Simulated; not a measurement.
AlGaN2 (P-4m2) from a database of computed structures, relaxed with r2SCAN, was run in a plane-wave code under altered settings. All numbers are computed, without spin polarisation but where a row says otherwise.

```yaml
crystal:
  lattice:
    - [3.13847, 0.00000, 0.00000]
    - [0.00000, 3.13847, 0.00000]
    - [0.00000, 0.00000, 4.42272]
  atoms:
    - { symbol: Al, position: [0.50000, 0.50000, 0.50000] }
    - { symbol: Ga, position: [0.00000, 0.00000, 0.00000] }
    - { symbol: N, position: [0.50000, 0.00000, 0.73909] }
    - { symbol: N, position: [0.00000, 0.50000, 0.26091] }
```

The base run's other keys:
```yaml
kpoints:
  mp_grid: { grid: [4, 4, 4] }
hamiltonian:
  xc: hse06
scf:
  occupations: { method: fixed }
  n_extra_bands: 5
```

It takes 14 iterations with 855 plane waves at 420 eV and 18 k points, and leaves a mean stress of -0.32 GPa. The gap over this mesh is 4.176 eV. It ran on 4 threads of Arm Neoverse N1 (shared host).

Outcomes, with energy and stress as changes against the base:
```csv
setting,outcome,ΔF (meV/atom),Δ mean stress (GPa),gap on the mesh (eV),iterations,wall time
"PBE hybrid, exx coeff 0.1, omega 0.5 1/Å",converged,–,+3.9,3.136,11,14 s
"PBE hybrid, exx coeff 0.3, omega 0.3 1/Å",converged,–,-0.7,4.181,13,15 s
hamiltonian.xc: hf,converged,–,0.0,11.767,23,20 s
```
A dash marks a value that wasn't obtained or can't be compared. Stress is positive in compression. The base took 14 s.

- PBE hybrid, exx coeff 0.1, omega 0.5 1/Å. That is 10 % exact exchange, screened with ω = 0.5 1/Å, against HSE06's 25 % screened at 0.208 1/Å. The mean stress moves by +3.9 GPa and the gap on the mesh by -1.040 eV (to 3.136). Totals of different functionals aren't comparable.
- PBE hybrid, exx coeff 0.3, omega 0.3 1/Å. That is 30 % exact exchange, screened with ω = 0.3 1/Å, against HSE06's 25 % screened at 0.208 1/Å. The mean stress moves by -0.7 GPa and the gap on the mesh by +0.005 eV (to 4.181). Totals of different functionals aren't comparable.
- hamiltonian.xc: hf. The mean stress moves by 0.0 GPa (single components by up to 0.3) and the gap on the mesh by +7.590 eV (to 11.767). It's another functional on the same cell, so totals aren't comparable.

The stress of a hybrid is loosely converged in these runs.

The meshes of the hybrids are coarse, so their gaps aren't converged to the digits shown.
